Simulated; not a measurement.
# Equation of state of LaTe under PBEsol

```xyz
2
Lattice="0.0000 3.2180 3.2180 3.2180 0.0000 3.2180 3.2180 3.2180 0.0000" Properties=species:S:1:pos:R:3 pbc="T T T"
La    0.0000    0.0000    0.0000
Te    3.2180    3.2180    3.2180
```

The cell was scaled at fixed shape and fractions and run with an electronic-structure code, all-electron LAPW, scalar-relativistic; PBEsol, k mesh 7 × 7 × 7 on the cell of 2 atoms, fermi-dirac occupations of 0.05 eV, no spin polarisation, no spin-orbit coupling. Energies are those that the program minimises, any entropy of the smearing included. For a metal such a mesh isn't converged to the digits shown.

```csv
V (Å³/atom),energy over the lowest row (meV/atom)
31.3246,11.25
31.9911,2.70
32.6576,0.00
33.3241,2.53
33.9906,9.74
34.6570,?
35.3235,36.21
```

Question: Fit the third-order Birch-Murnaghan form, give V0, B0 and B′, and predict the energy left open.

Answer: With y = (V0/V)^(2/3), E = E0 + (9 V0 B0/16) [(y - 1)³ B′ + (y - 1)² (6 - 4y)]. Least squares through the rows shown give V0 = 32.6555 Å³/atom, E0 = 0.00 meV, B0 = 61.55 GPa (1 eV/Å³ = 160.218 GPa) and B′ = 4.55, with a largest miss of 0.00 meV. At V = 34.6570 the form with these constants gives 21.11 meV; the run gave 21.11 meV an atom.

The PBEsol equation of state behind this (2 atoms in its input) took 29 s (wall time) on 2 threads of Arm Neoverse V2. The host was shared, so the time is rough. The program was a development build.
